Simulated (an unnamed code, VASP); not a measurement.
# MoSe2: VASP beside the unnamed code

```xyz
6
Lattice="3.2880 0.0000 0.0000 -1.6440 2.8475 0.0000 0.0000 0.0000 12.9000" Properties=species:S:1:pos:R:3 pbc="T T T"
Mo    1.6440    0.9492    9.6750
Mo    0.0000    1.8983    3.2250
Se    1.6440    0.9492    4.8375
Se    0.0000    1.8983   11.2875
Se    1.6440    0.9492    1.6125
Se    0.0000    1.8983    8.0625
```

Alike in both runs: task relaxation of cell and atoms; functional PBE; k mesh 9 × 9 × 2; occupations fermi-dirac, width 0.05 eV; no spin polarisation.

|  | VASP | unnamed code |
| --- | --- | --- |
| version | VASP 6.6.1 | unnamed code |
| potentials or method | VASP PAW PBE potentials, release 54 (Mo, Se) | unnamed-code PAW |
| plane-wave cutoff (eV) | 580 | 420 |
| valence electrons in the cell | 36 | 92 |

VASP gave:

- gap on the k mesh at the Fermi level, each at its own relaxed structure (eV): 1.42
- relaxed volume (Å³/atom): 23.61
- relaxed cell length with the largest relative difference (Å): 14.857
- energy change over the relaxation (meV/atom): -40

Q: Estimate the unnamed code's values.

A: gap on the k mesh at the Fermi level, each at its own relaxed structure (eV): 1.43; relaxed volume (Å³/atom): 24.16; relaxed cell length with the largest relative difference (Å): 15.184; energy change over the relaxation (meV/atom): -41.

The two sets of potentials don't hold the same shells in valence.

Caveats: the volume moved by over 15 %; this functional lacks dispersion, which binds the layers, so the pressure and a relaxed spacing across them are unreliable, and here the layers came unbound; an odd mesh through Γ misses points on the zone boundary, where band edges often lie (VASP); the volume moved by +17 % from the deposited cell, more than functionals usually miss (VASP); odd divisions of the mesh miss points on the zone boundary, where band edges often lie, so the gap on the mesh can be too wide (unnamed code); the plane-wave basis is chosen anew once the cell has moved, so the energies of steps on either side of that aren't comparable (unnamed code); the volume moved by +20 % from the deposited cell, more than functionals usually miss (unnamed code). PBE usually gives volumes a little too large and moduli too small.

Run times:

- unnamed code: 106 s of wall time on 2 threads of an Intel Xeon at 2.5 GHz (Skylake/Cascade Lake), started by `dft run input.yaml --threads 2 --pin off --max-ram 5632MiB --backend cpu --events-out ev --progress --plain --runs-dir out`.

Each run was timed once on a host shared with other jobs, which can slow it. The unnamed code's time covers its whole relaxation, of 14 steps. The unnamed code was a development build.
